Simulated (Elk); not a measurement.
GaSb, 2 atoms in the cell. The structure is orthorhombic, space group Immm (No. 71). Conventional cell: a = 3.112 Å, b = 5.350 Å, c = 5.787 Å, α = 90.00°, β = 90.00°, γ = 90.00°. Sb (site symmetry mmm) is surrounded by 6 Ga at 2.89 to 3.09 Å and 2 Sb at 3.11 Å. Ga (site symmetry mmm) has 6 Sb at 2.89 to 3.09 Å and 2 Ga at 3.11 Å as nearest neighbours. Measurements of this composition are mostly on another form, of space group No. 216.

```yaml
Program: Elk 11.2.3 (patched build)
Task: single point
Functional: PBE
Potentials_or_basis: APW+lo converged
rgkmax: 10
k_mesh: 10 × 10 × 10
Occupations: fermi-dirac, width 0.05 eV
Spin: no spin polarisation
tasks: "[0, 33, 43, 53]"
Muffin-tin_radii: Sb 2.6, Ga 2.4 bohr
gmaxvr: 20
lmaxapw: 10
lmaxo: 10
nrmtscf: 1.5
nxlo: 2
lorbcnd: yes
nempty: 8
epspot: 1e-06
epsengy: 1e-05
maxscl: 120
tforce: yes
tshift: no
```

Potentials or basis: APW+lo converged.

Launch:

```sh
$ OMP_NUM_THREADS=2 elk
```

Hardware: 2 threads of Arm Neoverse V2 (shared host).

Problem. Estimate the wall time of this run.

Solution. Run time: 5.1 min on 2 threads of Arm Neoverse V2, with other jobs on the host, peak memory 0.3 GiB. Counts: scf iterations 17, k points 171, basis 646.
